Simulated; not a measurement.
Write the native input for the program that does the following.

```yaml
Task: phonons
Functional: PBE
Potentials_or_basis: all-electron LAPW, scalar-relativistic
Cutoff: 161 eV (chosen from the basis error)
Basis_error_allowed: 0.001 eV/atom
k_mesh: 6 × 6 × 6
Occupations: fermi-dirac, width 0.05 eV
Spin: no spin polarisation
```

Crystal: LaP.

```
La P
1.0
     0.00000    3.01250    3.01250
     3.01250    0.00000    3.01250
     3.01250    3.01250    0.00000
La P
1 1
Direct
  0.00000 0.00000 0.00000
  0.50000 0.50000 0.50000
```

The input as run:

input.yaml

```yaml
crystal:
  lattice:
    - [0.0, 3.0125, 3.0125]
    - [3.0125, 0.0, 3.0125]
    - [3.0125, 3.0125, 0.0]
  atoms:
    - { symbol: La, position: [0.0, 0.0, 0.0] }
    - { symbol: P, position: [0.5, 0.5, 0.5] }
kpoints:
  mp_grid: { grid: [6, 6, 6] }
scf:
  occupations: { method: fermi_dirac, width: 0.05 }
hamiltonian:
  xc: pbe
  pseudopotentials: { kind: all_electron, lapw: { basis_error: 0.001 } }
output: {}
phonons:
  method: fd
  supercell: [1, 1, 1]
```

Potentials or basis: all-electron LAPW, scalar-relativistic.

The run is started by

```console
$ dft run input.yaml --threads 2 --pin off --max-ram 6144MiB --backend cpu --events-out ev --progress --plain --runs-dir out
```

It gave:

| Item | Value |
| --- | --- |
| Band gap on the k mesh | none (metal or under the smearing width) |
| Highest phonon frequency at Γ | 143 cm⁻¹ |

Caveat: the k mesh is thin for a metal, which can move the energy by tens of meV per atom; a metal's response needs a denser mesh.

Wall time 6.3 s on 2 threads of Intel(R) Xeon(R) 6975P-C (Granite Rapids) (shared host), peak memory 0.33 GiB.
